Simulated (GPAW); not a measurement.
Input of a GPAW 26.7.0 run:

File run.py:

```python
from ase import Atoms
from ase.dft.bandgap import bandgap
from ase.io import write
from ase.units import GPa
from gpaw import GPAW, PW, setup_paths

setup_paths.insert(0, '.')

atoms = Atoms(['Ta', 'Ta', 'O', 'O', 'O', 'O'],
              cell=[[5.007146, 0.0, 0.0],
                    [0.0, 5.007146, 0.0],
                    [0.0, 0.0, 2.876101]],
              scaled_positions=[[0.5, 0.5, 0.0],
                                [0.0, 0.0, 0.5],
                                [0.785276, 0.785276, 0.0],
                                [0.214724, 0.214724, 0.0],
                                [0.285276, 0.714724, 0.5],
                                [0.714724, 0.285276, 0.5]],
              pbc=True)

calc = GPAW(mode=PW(800),
            xc='PBEsol',
            kpts={'size': (6, 6, 9), 'gamma': True},
            occupations={'name': 'fermi-dirac', 'width': 0.05},
            nbands=45,
            convergence={'density': 1e-05, 'energy': 1e-05},
            maxiter=150,
            txt='gpaw.txt')
atoms.calc = calc
energy = atoms.get_potential_energy()
forces = atoms.get_forces()
stress = atoms.get_stress()
calc.write('gs.gpw')
write('result.traj', atoms)
print(f'Energy: {energy:.6f} eV')
print('Forces (eV/A):')
print(forces.round(4))
print('Stress (GPa):', (stress / GPa).round(3))
print('Fermi level:', round(calc.get_fermi_level(), 4), 'eV')
print(f'Gap: {bandgap(calc)[0]:.4f} eV, direct: {bandgap(calc, direct=True)[0]:.4f} eV')
```

Potentials or basis: PAW data sets generated in the run's folder for this functional, pw.

The run is started by

```bash
$ gpaw-setup -f PBEsol O Ta
$ OMP_NUM_THREADS=1 python run.py
```

Problem. Estimate the pressure.

Solution. -8.0 GPa.

Problem. What does it give for the largest force?

Solution. 0.360 eV/Å.

Problem. What does it give for the band gap on the k mesh?

Solution. None (metal or under the smearing width).

Stress tensor (GPa, compression positive):
```
-8.19  0.00  0.00
 0.00 -8.19  0.00
 0.00  0.00 -7.58
```

The run has no spin-orbit coupling, so splittings on Ta are missing.

Time and hardware: the PBEsol single point behind this (6 atoms in its input) took 6.9 min on one thread of Intel Xeon at 2.5 GHz (Skylake/Cascade Lake). The host was shared with other jobs.
